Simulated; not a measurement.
# Relaxation of ZrGeS

Aim: in ZrGeS, a database entry, slightly rescaled, relax the atoms in a fixed cell, then read levels, charges and fields where it ends.

Method: DFT, PBE, no spin polarisation, plane waves, PAW.

The structure is tetragonal, space group P4/nmm (No. 129). Conventional cell: a = 3.626 Å, b = 3.626 Å, c = 8.018 Å, α = 90.00°, β = 90.00°, γ = 90.00°. Zr (site symmetry 4mm) has 5 S at 2.69 to 2.77 Å and 4 Ge at 2.86 Å as nearest neighbours. S (site symmetry 4mm) has 5 Zr at 2.69 to 2.77 Å as nearest neighbours. Around Ge (site symmetry -4m2) lie 4 Ge at 2.56 Å and 4 Zr at 2.86 Å.

Structure file:

```
Zr S Ge
1.0
     3.62573    0.00000    0.00000
     0.00000    3.62573    0.00000
     0.00000    0.00000    8.01840
Zr S Ge
2 2 2
Direct
  0.00000 0.50000 0.27600
  0.50000 0.00000 0.72400
  0.00000 0.50000 0.62200
  0.50000 0.00000 0.37800
  0.00000 0.00000 0.00000
  0.50000 0.50000 0.00000
```

The first density is read from a saved solution for the starting cell.

The structure above is the start of the run; the results belong to its end.

| quantity | value |
| --- | --- |
| moves | 1 |
| energy gained | 0.2 meV/atom |
| largest move | 0.01 Å (S) |
| space group (0.01 Å), before / after | P4/nmm / P4/nmm |
| pressure left in the fixed cell | 2.7 GPa |
| character | metal |
| density of states, mean within 0.25 eV of the Fermi level | 0.43 per eV per cell |
| Bader charges | Zr +1.70, S -1.17, Ge -0.54 e |

What this shows: In the fixed cell the largest move of an atom is 0.01 Å. The fixed cell still holds a mean pressure of 2.7 GPa, so it would expand if let free. The run held to 16 symmetry operations, so a lower structure without them is not ruled out. It is a metal; within 0.25 eV of the Fermi level the density of states averages 0.43 per eV per cell, mostly Zr d (71 %), but it varies sharply: 0.17 at the Fermi level itself, on this mesh. By Bader's partition Zr gives up most (+1.70 e) and S takes most (-1.17 e).

Limits of this run: the SCF threshold is loose for a stress.

**Question.** Which input and command would start the first run of this session?

The input that was used; it is not the only one that fits:

input.yaml

```yaml
crystal:
  lattice:
    - [3.625727, 0.0, 0.0]
    - [0.0, 3.625727, 0.0]
    - [0.0, 0.0, 8.018396]
  atoms:
    - { symbol: Zr, position: [0.0, 0.5, 0.276] }
    - { symbol: Zr, position: [0.5, 0.0, 0.724] }
    - { symbol: S, position: [0.0, 0.5, 0.622] }
    - { symbol: S, position: [0.5, 0.0, 0.378] }
    - { symbol: Ge, position: [0.0, 0.0, 0.0] }
    - { symbol: Ge, position: [0.5, 0.5, 0.0] }
  symmetry: { tolerance: 0.0003 }
kpoints:
  mp_grid: { grid: [9, 9, 4], shift: [0, 0, 0] }
magnetization:
  spin_polarized: false
scf:
  occupations: { method: fermi_dirac }
  lower_state_search: "off"
hamiltonian:
  pseudopotentials: { kind: paw }
  xc: pbe
basis:
  ecutwfc: 420
  fft_grid_basis: typed
relax:
  max_steps: 80
  f_tol: 0.03
output:
  forces: true
  stress: true
  eigenvalues: true
  bader: true
  populations: true
  elf: true
  write_potential: true
  volumetric_format: npy
  dos:
    e_range: [-12, 8]
    de: 0.05
    projected: { site_lists: { Ge: [Ge], S: [S], Zr: [Zr] } }
  write_density: true
checkpoint:
  read: saved_state
```

Launch:

```bash
> dft run input.yaml --threads 2 --pin off --max-ram 2560MiB --backend cpu --events-out ev --progress --plain --runs-dir out
```

Cost: the run behind this (6 atoms in its input) took 42 s on 2 threads of Arm Neoverse V1, with a peak memory of 0.5 GiB. The host was shared with other jobs. The program was a development build.
